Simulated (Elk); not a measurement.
LiTiS₂ (R-3m); no U.

```yaml
crystal:
  lattice:
    - [1.75607, 1.01387, 6.06539]
    - [-1.75607, 1.01387, 6.06539]
    - [0.00000, -2.02774, 6.06539]
  atoms:
    - { symbol: Li, position: [0.50000, 0.50000, 0.50000] }
    - { symbol: Ti, position: [0.00000, 0.00000, 0.00000] }
    - { symbol: S, position: [0.74541, 0.74541, 0.74541] }
    - { symbol: S, position: [0.25459, 0.25459, 0.25459] }
```

The geometry is a structure from the Materials Project, held fixed and not relaxed.

Functional, mesh and filling: PBE, 10×10×10 k mesh, Fermi–Dirac smearing of 0.05 eV. Elk is version 11.2.3 with local patches, all-electron APW+lo. Site moments are integrated in spheres about the atoms. Seed fields start moments on Ti2↑.

Iteration by iteration:

```json
{"loop": "1", "E − E(final) (meV)": "-19555.56", "RMS change of the potential (Ha)": "–", "|moment| (μB)": "0.9026"}
{"loop": "2", "E − E(final) (meV)": "-105160.80", "RMS change of the potential (Ha)": "5.3e+00", "|moment| (μB)": "0.9068"}
{"loop": "3", "E − E(final) (meV)": "6140.95", "RMS change of the potential (Ha)": "2.8e+00", "|moment| (μB)": "0.3281"}
{"loop": "4", "E − E(final) (meV)": "-56044.12", "RMS change of the potential (Ha)": "1.2e+00", "|moment| (μB)": "0.1160"}
{"loop": "5", "E − E(final) (meV)": "11138.58", "RMS change of the potential (Ha)": "5.0e-01", "|moment| (μB)": "0.2164"}
{"loop": "6", "E − E(final) (meV)": "-12821.65", "RMS change of the potential (Ha)": "1.8e-01", "|moment| (μB)": "0.4234"}
{"loop": "7", "E − E(final) (meV)": "120.28", "RMS change of the potential (Ha)": "1.9e-02", "|moment| (μB)": "0.4312"}
{"loop": "8", "E − E(final) (meV)": "-1401.51", "RMS change of the potential (Ha)": "1.3e-02", "|moment| (μB)": "0.4341"}
{"loop": "9", "E − E(final) (meV)": "223.22", "RMS change of the potential (Ha)": "1.6e-03", "|moment| (μB)": "0.4288"}
{"loop": "10", "E − E(final) (meV)": "28.54", "RMS change of the potential (Ha)": "2.9e-04", "|moment| (μB)": "0.4290"}
{"loop": "11", "E − E(final) (meV)": "7.89", "RMS change of the potential (Ha)": "9.4e-05", "|moment| (μB)": "0.4281"}
{"loop": "12", "E − E(final) (meV)": "3.48", "RMS change of the potential (Ha)": "5.2e-05", "|moment| (μB)": "0.4267"}
{"loop": "13", "E − E(final) (meV)": "6.45", "RMS change of the potential (Ha)": "3.0e-05", "|moment| (μB)": "0.4250"}
{"loop": "14", "E − E(final) (meV)": "4.12", "RMS change of the potential (Ha)": "1.3e-05", "|moment| (μB)": "0.4234"}
{"loop": "15", "E − E(final) (meV)": "3.19", "RMS change of the potential (Ha)": "9.8e-06", "|moment| (μB)": "0.4227"}
{"loop": "16", "E − E(final) (meV)": "12.37", "RMS change of the potential (Ha)": "8.7e-06", "|moment| (μB)": "0.4217"}
{"loop": "17", "E − E(final) (meV)": "18.49", "RMS change of the potential (Ha)": "6.7e-06", "|moment| (μB)": "0.4185"}
{"loop": "18", "E − E(final) (meV)": "38.71", "RMS change of the potential (Ha)": "5.9e-06", "|moment| (μB)": "0.4134"}
{"loop": "19", "E − E(final) (meV)": "7.57", "RMS change of the potential (Ha)": "2.7e-06", "|moment| (μB)": "0.4027"}
{"loop": "20", "E − E(final) (meV)": "5.01", "RMS change of the potential (Ha)": "1.7e-06", "|moment| (μB)": "0.4003"}
{"loop": "21", "E − E(final) (meV)": "-1.60", "RMS change of the potential (Ha)": "1.0e-06", "|moment| (μB)": "0.3988"}
{"loop": "22", "E − E(final) (meV)": "-0.23", "RMS change of the potential (Ha)": "7.0e-07", "|moment| (μB)": "0.3992"}
{"loop": "23", "E − E(final) (meV)": "-1.31", "RMS change of the potential (Ha)": "5.1e-07", "|moment| (μB)": "0.3993"}
{"loop": "24", "E − E(final) (meV)": "-0.46", "RMS change of the potential (Ha)": "2.9e-07", "|moment| (μB)": "0.3996"}
{"loop": "25", "E − E(final) (meV)": "-0.26", "RMS change of the potential (Ha)": "1.7e-07", "|moment| (μB)": "0.3998"}
{"loop": "26", "E − E(final) (meV)": "0.23", "RMS change of the potential (Ha)": "1.1e-07", "|moment| (μB)": "0.3998"}
{"loop": "27", "E − E(final) (meV)": "0.04", "RMS change of the potential (Ha)": "2.7e-08", "|moment| (μB)": "0.3997"}
{"loop": "28", "E − E(final) (meV)": "0.00", "RMS change of the potential (Ha)": "–", "|moment| (μB)": "0.3997"}
```

Site moments (μB): Li1 0.00, Ti2 0.32, S3 -0.01, S4 -0.01. Cell moment 0.40 μB.

Elk makes no search for lower states. These are results for the start and cell typed. The real compound can order otherwise, in a larger cell, or not at all, since semilocal functionals at zero temperature often overstate magnetism.

Timing: the Elk run behind this (4 atoms in its input) took 7.6 min of wall time on 2 threads of Intel Xeon 6975P-C (Granite Rapids). Command: `OMP_NUM_THREADS=2 elk`. The host was shared with other jobs, which can slow a run.
